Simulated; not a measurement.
**Li$_{2}$O: consecutive steps of a trajectory**

Level of theory: DFT PBE, scalar-relativistic, plane waves, PAW. The runs took a 420 eV cutoff, a shifted (0.5, 0.5, 0.5 steps) 2×2×2 mesh and Fermi–Dirac smearing (0.039 eV). The mesh is coarse. No spin polarisation.

18 atoms, starting at 1.01 times the perfect crystal's volume (space group Fm-3m, the cell as given, not relaxed at this level); Nosé–Hoover thermostat at 450 K, fixed cell; 110 steps of 3 fs. The run is short and not equilibrated. The time step is on the long side.

Positions in Å, velocities in 0.01 Å/fs, forces in eV/Å; dE is the potential energy from the first frame shown.

```xyz
18
Lattice="2.3172 -4.6344 -2.3172 4.6344 -2.3172 2.3172 -2.3172 -4.6344 2.3172" Properties=species:S:1:pos:R:3:v100:R:3:forces:R:3 pbc="T T T" time_fs=222.00 dE_eV=0.0000 T_K=373
Li    3.3571   -5.8988    1.2737    0.1471   -0.9622   -0.3038    0.3335    0.1918   -0.6948
Li   -1.2042   -5.8001    1.3321   -0.4104    0.8317   -0.3291    0.1193   -0.0380   -0.6181
Li    1.2254   -3.4872    1.1096   -0.3623   -1.0474    1.1500    0.0230    0.0391    0.3118
Li    1.2186   -5.7853    3.2951    0.6167   -1.0041   -0.1671   -0.0169   -0.0260    0.7579
Li    1.0878   -5.8372   -1.2081   -1.3786    0.2749    0.5202    0.4620    0.3464    0.1499
Li    1.0152   -7.9594    1.0890    0.5425   -1.0662   -0.5304    0.6606   -0.7767   -0.0830
Li    3.5179   -5.7573   -1.1162    0.3415   -0.7990    0.5270   -0.1692    0.2816    0.5805
Li    3.4571   -8.1651    1.3164   -0.7924   -0.6360   -0.3678   -0.3078   -0.0371   -0.3876
Li    5.6482   -5.8468    1.1572   -0.5596    1.3614   -0.2420    0.3734    0.1287   -0.4191
Li    1.0822   -5.7520    1.1059    1.4502    1.6117   -0.1298    0.4262   -0.1944   -0.2112
Li    3.5111   -3.4301    1.1511    0.3588   -0.7694    0.5063   -0.0002   -0.3066   -0.2739
Li   -1.1114   -3.4023    1.1671   -0.0977    0.1497    0.0681    0.0399   -0.4114    0.2006
O     2.3132   -6.9579    0.0186    0.1834    0.1971   -0.1675    0.1810   -0.0563   -0.4615
O     4.6282   -4.6342    0.0647    0.4408   -0.0765   -0.2363    0.0152   -0.0606   -0.1421
O     0.0195   -4.7704   -0.0094   -0.0885    0.6166   -0.1998   -0.4940    1.0724    0.2640
O     2.4150   -2.3433   -0.1048   -0.3986    0.0970    0.1708   -1.1526    0.8831    1.3763
O     2.3994   -4.6354    2.2425    0.0057   -0.0417    0.3446   -0.6254    0.0035    0.4935
O    -0.0304    0.1362    0.0678   -0.0801    0.0990   -0.2162    0.1320   -1.0395   -0.8433
18
Lattice="2.3172 -4.6344 -2.3172 4.6344 -2.3172 2.3172 -2.3172 -4.6344 2.3172" Properties=species:S:1:pos:R:3:v100:R:3:forces:R:3 pbc="T T T" time_fs=225.00 dE_eV=-0.0975 T_K=422
Li    3.3636   -5.9266    1.2602    0.2888   -0.8670   -0.5565    0.3389    0.2949   -0.5027
Li   -1.2159   -5.7753    1.3183   -0.3238    0.8068   -0.5625    0.3082   -0.1083   -0.4863
Li    1.2147   -3.5185    1.1462   -0.3479   -0.9787    1.2395    0.0581    0.3241    0.0783
Li    1.2370   -5.8157    3.2948    0.5929   -1.0230    0.1425   -0.1168   -0.0312    0.7269
Li    1.0492   -5.8267   -1.1915   -1.1627    0.4236    0.5694    0.6153    0.3549    0.0678
Li    1.0357   -7.9964    1.0725    0.7604   -1.3130   -0.4959    0.3629   -0.3675    0.2655
Li    3.5271   -5.7796   -1.0967    0.2720   -0.6969    0.7274   -0.1746    0.2324    0.3598
Li    3.4313   -8.1845    1.3029   -0.8936   -0.6408   -0.5124   -0.1497    0.0352   -0.2915
Li    5.6337   -5.8050    1.1473   -0.3632    1.3968   -0.3872    0.5832   -0.0043   -0.2666
Li    1.1285   -5.7047    1.1006    1.5744    1.4665   -0.2046    0.1191   -0.5529   -0.1420
Li    3.5219   -3.4552    1.1646    0.3376   -0.8837    0.3819   -0.1127   -0.2145   -0.3374
Li   -1.1140   -3.4003    1.1704   -0.0754   -0.0048    0.1322    0.0698   -0.3321    0.1033
O     2.3192   -6.9521    0.0124    0.2128    0.1801   -0.2426    0.1298   -0.1462   -0.3521
O     4.6415   -4.6367    0.0572    0.4272   -0.0813   -0.2656   -0.1984    0.0143   -0.1636
O     0.0155   -4.7489   -0.0147   -0.1824    0.8015   -0.1487   -0.5333    0.9176    0.3147
O     2.3999   -2.3379   -0.0959   -0.5802    0.2420    0.3962   -0.8183    0.7069    1.0942
O     2.3979   -4.6366    2.2542   -0.1053   -0.0500    0.4242   -0.5979   -0.0910    0.3564
O    -0.0324    0.1364    0.0591   -0.0581   -0.0884   -0.3691    0.1164   -1.0321   -0.8245
18
Lattice="2.3172 -4.6344 -2.3172 4.6344 -2.3172 2.3172 -2.3172 -4.6344 2.3172" Properties=species:S:1:pos:R:3:v100:R:3:forces:R:3 pbc="T T T" time_fs=228.00 dE_eV=-0.1335 T_K=444
Li    3.3744   -5.9508    1.2403    0.4343   -0.7311   -0.7217    0.3468    0.3827   -0.2690
Li   -1.2237   -5.7516    1.2983   -0.1636    0.7547   -0.7369    0.4681   -0.1672   -0.3287
Li    1.2046   -3.5459    1.1840   -0.3249   -0.7908    1.2328    0.0630    0.6054   -0.1510
Li    1.2542   -5.8467    3.3037    0.5262   -1.0398    0.4265   -0.2216   -0.0159    0.6261
Li    1.0181   -5.8118   -1.1739   -0.8936    0.5667    0.5794    0.7088    0.3155   -0.0384
Li    1.0608   -8.0382    1.0592    0.8586   -1.4024   -0.3317    0.0817   -0.0170    0.5353
Li    3.5342   -5.7991   -1.0725    0.2041   -0.6183    0.8242   -0.1588    0.1662    0.0790
Li    3.4035   -8.2035    1.2857   -0.9230   -0.6151   -0.6222    0.0384    0.1087   -0.2164
Li    5.6264   -5.7630    1.1339   -0.0833    1.3729   -0.4565    0.7665   -0.1556   -0.0520
Li    1.1767   -5.6640    1.0936    1.5750    1.1868   -0.2561   -0.1672   -0.8314   -0.0973
Li    3.5313   -3.4831    1.1740    0.2721   -0.9597    0.2411   -0.2114   -0.1198   -0.3481
Li   -1.1159   -3.4026    1.1751   -0.0426   -0.1221    0.1496    0.0894   -0.2280   -0.0244
O     2.3260   -6.9470    0.0041    0.2310    0.1469   -0.2947    0.0549   -0.2331   -0.2037
O     4.6538   -4.6391    0.0487    0.3730   -0.0718   -0.3006   -0.4309    0.0963   -0.2019
O     0.0086   -4.7223   -0.0184   -0.2780    0.9557   -0.0880   -0.5068    0.7221    0.3643
O     2.3802   -2.3287   -0.0810   -0.7045    0.3524    0.5728   -0.5077    0.4916    0.8219
O     2.3931   -4.6384    2.2680   -0.2087   -0.0722    0.4811   -0.5332   -0.1503    0.2388
O    -0.0338    0.1309    0.0457   -0.0371   -0.2707   -0.5131    0.1200   -0.9702   -0.7343
18
Lattice="2.3172 -4.6344 -2.3172 4.6344 -2.3172 2.3172 -2.3172 -4.6344 2.3172" Properties=species:S:1:pos:R:3:v100:R:3:forces:R:3 pbc="T T T" time_fs=231.00 dE_eV=-0.1094 T_K=440
Li    3.3896   -5.9704    1.2169    0.5835   -0.5623   -0.7891    0.3528    0.4474   -0.0300
Li   -1.2257   -5.7300    1.2741    0.0536    0.6805   -0.8459    0.5753   -0.2113   -0.1686
Li    1.1952   -3.5659    1.2202   -0.3038   -0.4952    1.1345    0.0481    0.8328   -0.3583
Li    1.2686   -5.8781    3.3204    0.4156   -1.0429    0.6576   -0.3238    0.0346    0.4646
Li    0.9956   -5.7927   -1.1567   -0.5957    0.6873    0.5419    0.7435    0.2425   -0.1594
Li    1.0872   -8.0805    1.0526    0.8488   -1.3668   -0.0806   -0.1560    0.2321    0.6755
Li    3.5393   -5.8167   -1.0472    0.1452   -0.5655    0.7986   -0.1289    0.1057   -0.2278
Li    3.3760   -8.2214    1.2656   -0.8714   -0.5606   -0.7059    0.2375    0.1715   -0.1636
Li    5.6287   -5.7226    1.1199    0.2642    1.2858   -0.4319    0.8969   -0.3044    0.1841
Li    1.2230   -5.6335    1.0853    1.4649    0.8092   -0.2909   -0.4096   -1.0113   -0.0610
Li    3.5382   -3.5128    1.1791    0.1709   -0.9974    0.1050   -0.2810   -0.0294   -0.3097
Li   -1.1166   -3.4077    1.1794   -0.0047   -0.1935    0.1134    0.0931   -0.1093   -0.1532
O     2.3331   -6.9433   -0.0053    0.2339    0.0988   -0.3176   -0.0398   -0.3071   -0.0270
O     4.6639   -4.6410    0.0391    0.2773   -0.0486   -0.3423   -0.6509    0.1650   -0.2355
O    -0.0012   -4.6916   -0.0200   -0.3630    1.0726   -0.0191   -0.4091    0.4944    0.4014
O     2.3576   -2.3168   -0.0616   -0.7781    0.4243    0.7042   -0.2508    0.2742    0.5838
O     2.3854   -4.6410    2.2831   -0.2989   -0.1012    0.5192   -0.4443   -0.1636    0.1458
O    -0.0346    0.1201    0.0283   -0.0131   -0.4390   -0.6341    0.1469   -0.8637   -0.5612
18
Lattice="2.3172 -4.6344 -2.3172 4.6344 -2.3172 2.3172 -2.3172 -4.6344 2.3172" Properties=species:S:1:pos:R:3:v100:R:3:forces:R:3 pbc="T T T" time_fs=234.00 dE_eV=-0.0541 T_K=422
Li    3.4094   -5.9846    1.1929    0.7336   -0.3704   -0.7632    0.3462    0.4879    0.1786
Li   -1.2205   -5.7108    1.2475    0.3028    0.5907   -0.8913    0.6139   -0.2392   -0.0221
Li    1.1863   -3.5756    1.2521   -0.2891   -0.1232    0.9554    0.0315    0.9607   -0.5332
Li    1.2791   -5.9092    3.3431    0.2630   -1.0164    0.8131   -0.4185    0.1247    0.2582
Li    0.9823   -5.7705   -1.1414   -0.2921    0.7747    0.4531    0.7261    0.1535   -0.2819
Li    1.1117   -8.1202    1.0544    0.7498   -1.2470    0.2041   -0.3439    0.3831    0.6881
Li    3.5429   -5.8331   -1.0246    0.0998   -0.5330    0.6467   -0.0930    0.0677   -0.5236
Li    3.3512   -8.2372    1.2433   -0.7385   -0.4835   -0.7711    0.4254    0.2142   -0.1260
Li    5.6422   -5.6858    1.1080    0.6510    1.1431   -0.3146    0.9438   -0.4180    0.3899
Li    1.2646   -5.6155    1.0761    1.2647    0.3765   -0.3077   -0.5929   -1.0822   -0.0102
Li    3.5416   -3.5430    1.1803    0.0480   -0.9987   -0.0079   -0.3118    0.0544   -0.2333
Li   -1.1162   -3.4142    1.1819    0.0306   -0.2151    0.0285    0.0761    0.0119   -0.2563
O     2.3400   -6.9411   -0.0150    0.2187    0.0394   -0.3072   -0.1446   -0.3555    0.1645
O     4.6704   -4.6420    0.0282    0.1460   -0.0163   -0.3873   -0.8164    0.1943   -0.2355
O    -0.0132   -4.6580   -0.0195   -0.4246    1.1463    0.0547   -0.2428    0.2405    0.4134
O     2.3335   -2.3033   -0.0388   -0.8100    0.4579    0.7955   -0.0444    0.0653    0.3707
O     2.3752   -4.6444    2.2991   -0.3729   -0.1288    0.5419   -0.3498   -0.1326    0.0670
O    -0.0346    0.1046    0.0077    0.0179   -0.5866   -0.7172    0.1952   -0.7307   -0.3083
18
Lattice="2.3172 -4.6344 -2.3172 4.6344 -2.3172 2.3172 -2.3172 -4.6344 2.3172" Properties=species:S:1:pos:R:3:v100:R:3:forces:R:3 pbc="T T T" time_fs=237.00 dE_eV=-0.0010 T_K=404
Li    3.4337   -5.9927    1.1711    0.8765   -0.1646   -0.6628    0.3140    0.5072    0.3252
Li   -1.2075   -5.6945    1.2206    0.5541    0.4921   -0.8803    0.5781   -0.2507    0.1022
Li    1.1778   -3.5733    1.2775   -0.2779    0.2784    0.7095    0.0310    0.9629   -0.6719
Li    1.2844   -5.9391    3.3692    0.0727   -0.9453    0.8789   -0.4996    0.2471    0.0311
Li    0.9781   -5.7462   -1.1295   -0.0023    0.8251    0.3152    0.6679    0.0638   -0.3914
Li    1.1322   -8.1553    1.0648    0.5834   -1.0789    0.4750   -0.4749    0.4592    0.6003
Li    3.5453   -5.8487   -1.0084    0.0676   -0.5092    0.3802   -0.0639    0.0626   -0.7700
Li    3.3317   -8.2504    1.2193   -0.5335   -0.3937   -0.8217    0.5772    0.2303   -0.0919
Li    5.6677   -5.6540    1.1010    1.0370    0.9651   -0.1266    0.8807   -0.4687    0.5184
Li    1.2989   -5.6109    1.0668    1.0003   -0.0660   -0.2968   -0.7101   -1.0447    0.0718
Li    3.5411   -3.5727    1.1786   -0.0800   -0.9663   -0.0847   -0.3016    0.1314   -0.1334
Li   -1.1148   -3.4206    1.1811    0.0542   -0.1880   -0.0905    0.0357    0.1242   -0.3135
O     2.3462   -6.9409   -0.0238    0.1848   -0.0258   -0.2621   -0.2457   -0.3654    0.3543
O     4.6726   -4.6420    0.0159   -0.0076    0.0163   -0.4274   -0.8870    0.1654   -0.1780
O    -0.0266   -4.6228   -0.0167   -0.4508    1.1726    0.1282   -0.0162   -0.0327    0.3924
O     2.3090   -2.2893   -0.0138   -0.8078    0.4545    0.8494    0.1266   -0.1352    0.1664
O     2.3630   -4.6487    2.3156   -0.4312   -0.1477    0.5502   -0.2663   -0.0672   -0.0147
O    -0.0336    0.0849   -0.0148    0.0587   -0.7102   -0.7496    0.2540   -0.5895    0.0027
18
Lattice="2.3172 -4.6344 -2.3172 4.6344 -2.3172 2.3172 -2.3172 -4.6344 2.3172" Properties=species:S:1:pos:R:3:v100:R:3:forces:R:3 pbc="T T T" time_fs=240.00 dE_eV=0.0302 T_K=394
Li    3.4620   -5.9944    1.1532    0.9995    0.0470   -0.5179    0.2468    0.5092    0.3875
Li   -1.1872   -5.6813    1.1947    0.7774    0.3913   -0.8225    0.4721   -0.2459    0.2014
Li    1.1697   -3.5589    1.2946   -0.2620    0.6575    0.4120    0.0539    0.8405   -0.7721
Li    1.2835   -5.9660    3.3959   -0.1474   -0.8197    0.8531   -0.5547    0.3822   -0.1818
Li    0.9822   -5.7210   -1.1225    0.2594    0.8403    0.1361    0.5830   -0.0166   -0.4746
Li    1.1467   -8.1849    1.0829    0.3751   -0.8882    0.6969   -0.5383    0.4856    0.4458
Li    3.5470   -5.8636   -1.0018    0.0424   -0.4793    0.0270   -0.0588    0.0956   -0.9299
Li    3.3192   -8.2608    1.1940   -0.2763   -0.3023   -0.8566    0.6686    0.2185   -0.0498
Li    5.7044   -5.6279    1.1004    1.3746    0.7781    0.0954    0.7011   -0.4548    0.5467
Li    1.3246   -5.6195    1.0583    0.6990   -0.4767   -0.2448   -0.7611   -0.9162    0.1859
Li    3.5368   -3.6010    1.1752   -0.1971   -0.9028   -0.1182   -0.2552    0.2020   -0.0244
Li   -1.1129   -3.4254    1.1764    0.0563   -0.1175   -0.2223   -0.0275    0.2185   -0.3135
O     2.3511   -6.9427   -0.0307    0.1338   -0.0888   -0.1841   -0.3292   -0.3269    0.5234
O     4.6700   -4.6410    0.0025   -0.1647    0.0388   -0.4519   -0.8428    0.0812   -0.0620
O    -0.0403   -4.5876   -0.0118   -0.4319    1.1486    0.1953    0.2567   -0.3149    0.3382
O     2.2851   -2.2760    0.0122   -0.7760    0.4154    0.8662    0.2807   -0.3284   -0.0421
O     2.3493   -4.6533    2.3321   -0.4763   -0.1530    0.5423   -0.2001    0.0193   -0.1115
O    -0.0311    0.0620   -0.0373    0.1098   -0.8090   -0.7239    0.3049   -0.4490    0.3330
```

What is the next frame?

```xyz
18
Lattice="2.3172 -4.6344 -2.3172 4.6344 -2.3172 2.3172 -2.3172 -4.6344 2.3172" Properties=species:S:1:pos:R:3:v100:R:3:forces:R:3 pbc="T T T" time_fs=243.00 dE_eV=0.0401 T_K=394
Li    3.4936   -5.9898    1.1400    1.0876    0.2574   -0.3650    0.1436    0.4950    0.3595
Li   -1.1609   -5.6711    1.1712    0.9460    0.2955   -0.7281    0.3099   -0.2241    0.2753
Li    1.1621   -3.5339    1.3022   -0.2332    0.9669    0.0797    0.0917    0.6179   -0.8289
Li    1.2756   -5.9882    3.4204   -0.3825   -0.6400    0.7495   -0.5642    0.5019   -0.3396
Li    0.9936   -5.6958   -1.1214    0.4845    0.8247   -0.0711    0.4851   -0.0838   -0.5199
Li    1.1547   -8.2086    1.1066    0.1550   -0.6915    0.8481   -0.5255    0.4819    0.2553
Li    3.5479   -5.8774   -1.0068    0.0102   -0.4271   -0.3711   -0.0960    0.1689   -0.9742
Li    3.3151   -8.2685    1.1679    0.0045   -0.2198   -0.8710    0.6822    0.1851    0.0076
Li    5.7502   -5.6074    1.1067    1.6192    0.6036    0.3116    0.4257   -0.4031    0.4839
Li    1.3409   -5.6395    1.0521    0.3871   -0.8234   -0.1416   -0.7511   -0.7261    0.3148
Li    3.5292   -3.6269    1.1715   -0.2900   -0.8107   -0.1072   -0.1831    0.2660    0.0807
Li   -1.1114   -3.4276    1.1678    0.0283   -0.0123   -0.3427   -0.1082    0.2880   -0.2554
O     2.3542   -6.9462   -0.0348    0.0698   -0.1408   -0.0787   -0.3856   -0.2395    0.6510
O     4.6627   -4.6396   -0.0112   -0.3053    0.0434   -0.4525   -0.6953   -0.0331    0.0871
O    -0.0526   -4.5539   -0.0050   -0.3611    1.0739    0.2505    0.5539   -0.5898    0.2565
O     2.2625   -2.2644    0.0381   -0.7159    0.3417    0.8440    0.4365   -0.5129   -0.2628
O     2.3344   -4.6579    2.3481   -0.5107   -0.1421    0.5153   -0.1442    0.1115   -0.2242
O    -0.0270    0.0364   -0.0582    0.1677   -0.8825   -0.6409    0.3247   -0.3039    0.6334
```

Wall time of the runs with 18 atoms in the input: PBE single point, 1 s; PBE dynamics run, 94 s. They ran on 4 threads (processor not recorded). Launch command: `dft run input.yaml --threads 4 --pin off --max-ram 5120MiB --backend cpu --events-out ev --progress --plain --runs-dir out`. The times give a sense of scale, and aren't a controlled comparison. The program was a development build.
